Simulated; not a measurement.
# LiPd: pressure against volume

An exercise on one series of results from a longer session: the logs are not shown, and one member is left open.

Computed with an electronic-structure code (DFT PBE, scalar-relativistic, unless a step's input says otherwise).

## The structure to begin with

It takes space group P-6m2 (No. 187, hexagonal). Conventional cell: a = 2.767 Å, b = 2.767 Å, c = 4.149 Å, α = 90.00°, β = 90.00°, γ = 120.00°. Around Li (site symmetry -6m2) lie 6 Pd at 2.62 Å and 6 Li at 2.77 Å. Around Pd (site symmetry -6m2) lie 6 Li at 2.62 Å and 6 Pd at 2.77 Å.

As a file:

```
CELL_PARAMETERS angstrom
2.76700 0.00000 0.00000
-1.38350 2.39629 0.00000
0.00000 0.00000 4.14900
ATOMIC_POSITIONS crystal
Li 0.66667 0.33333 0.00000
Pd 0.00000 0.00000 0.50000
```

The structure is an experimental refinement, used without relaxation.

Atoms are numbered in the order of the input: Li1, Pd2.

The first run:

File input.yaml:

```yaml
crystal:
  lattice:
    - [2.7296025447, 0.0, 0.0]
    - [-1.3648012723, 2.363905146, 0.0]
    - [0.0, 0.0, 4.0929255586]
  atoms:
    - { symbol: Li, position: [0.6666666667, 0.3333333333, 0.0] }
    - { symbol: Pd, position: [0.0, 0.0, 0.5] }
kpoints:
  mp_grid: { grid: [14, 14, 8] }
scf:
  occupations: { method: fermi_dirac, width: 0.05 }
hamiltonian:
  xc: pbe
  pseudopotentials: { kind: all_electron, lapw: { basis_error: 0.001 } }
output:
  forces: true
  stress: true
  eigenvalues: true
```

Steps of the session up to this table: Volume × 0.96, LAPW; Volume × 0.96, PAW; Volume × 0.96, crystal datasets; Volume × 0.98, LAPW; Volume × 0.98, PAW; Volume × 1.02, LAPW; Volume × 1.02, PAW; Volume × 1.04, LAPW; Volume × 1.04, PAW; Volume × 1.04, crystal datasets.

One of the session's tables, all rows but one given; the rest of the session is left out.

| method | volume (Å³/atom) | pressure (GPa) |
| --- | --- | --- |
| LAPW | 13.205 | 6.51 |
| LAPW | 13.480 | 4.29 |
| LAPW | 13.755 | 2.32 |
| LAPW | 14.030 | ? |
| LAPW | 14.305 | -1.01 |
| PAW | 13.205 | 6.54 |
| PAW | 13.480 | 4.33 |
| PAW | 13.755 | 2.35 |
| PAW | 14.030 | 0.59 |
| PAW | 14.305 | -0.98 |
| crystal datasets | 13.205 | 6.51 |
| crystal datasets | 13.755 | 2.32 |
| crystal datasets | 14.305 | -1.01 |

**Question.** Estimate the row for LAPW, 14.030.

**Answer.** pressure (GPa): 0.56. In the column «pressure (GPa)» it lies between PAW, 14.305 (-0.98) and PAW, 14.030 (0.59).

To keep in mind: Shape and positions are held, so a fully relaxed modulus can be lower. Warnings in the runs' records: gradients without spin orbit, crystal datasets made.

Timing: 13 timed runs behind this (inputs of 2 atoms) took 7.5 to 61 s of wall time each (median 30 s), on one thread of Arm Neoverse N1 (where recorded). Some hosts were shared, and the program was a development build.
